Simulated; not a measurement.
**RbAu under strain**

Level of theory: DFT r2SCAN, scalar-relativistic, plane waves, PAW. (500 eV cutoff, 10×10×10 k-mesh, Gaussian smearing of 0.02 eV, no spin polarisation)

Starting point, cell and atoms relaxed:

```yaml
crystal:
  lattice:
    - [4.09800, 0.00000, 0.00000]
    - [0.00000, 4.09800, 0.00000]
    - [0.00000, 0.00000, 4.09800]
  atoms:
    - { symbol: Rb, position: [0.50000, 0.50000, 0.50000] }
    - { symbol: Au, position: [0.00000, 0.00000, 0.00000] }
```

Deformation: biaxial strain in the a-b plane, with the length and tilt of c and the atoms relaxed, all within the symmetry that the strain leaves. Energies are extrapolated to zero smearing. Stress is positive in compression, on the Cartesian axes of the cell above. Gaps are generalised Kohn–Sham gaps over the whole zone.

Spin-orbit coupling is left out, which matters for the bands and energies of heavy elements.

| strain (%) | ΔE (meV/atom) | a (Å) | b (Å) | c (Å) | σxx (GPa) | σyy (GPa) | σzz (GPa) | gap (eV) |
| --- | --- | --- | --- | --- | --- | --- | --- | --- |
| -4.5 | 11.7 | 3.914 | 3.914 | 4.269 | 1.23 | 1.23 | 0.01 | 0.18 |
| -3.0 | 5.1 | 3.975 | 3.975 | 4.210 | 0.81 | 0.81 | 0.00 | 0.32 |
| -1.5 | ? | 4.037 | 4.037 | ? | ? | ? | ? | ? |
| +0.0 | 0.0 | 4.098 | 4.098 | 4.098 | -0.01 | -0.01 | -0.01 | 0.53 |
| +1.5 | 1.3 | 4.159 | 4.159 | 4.044 | -0.40 | -0.40 | 0.00 | 0.54 |
| +3.0 | 5.2 | 4.221 | 4.221 | 3.994 | -0.79 | -0.79 | 0.00 | 0.54 |
| +4.5 | ? | 4.282 | 4.282 | ? | ? | ? | ? | ? |

(1) Fill in the row at -1.5 %.

(2) Fill in the row at +4.5 %.

Answers

(1) ΔE 1.3 meV/atom; c 4.152 Å; σxx 0.40 GPa; σyy 0.40 GPa; σzz 0.00 GPa; gap 0.43 eV.

(2) ΔE 11.5 meV/atom; c 3.949 Å; σxx -1.17 GPa; σyy -1.17 GPa; σzz 0.00 GPa; gap 0.52 eV.

Timing: 14 of the runs behind this (inputs of 2 atoms) took 9.4 to 67 s of wall time each (median 23 s), on one thread (processor not recorded). For example: r2SCAN single point, 9.4 s; r2SCAN cell relaxation (6 runs), 61 to 67 s each. The times give a sense of scale, and aren't a controlled comparison. The program was a development build.
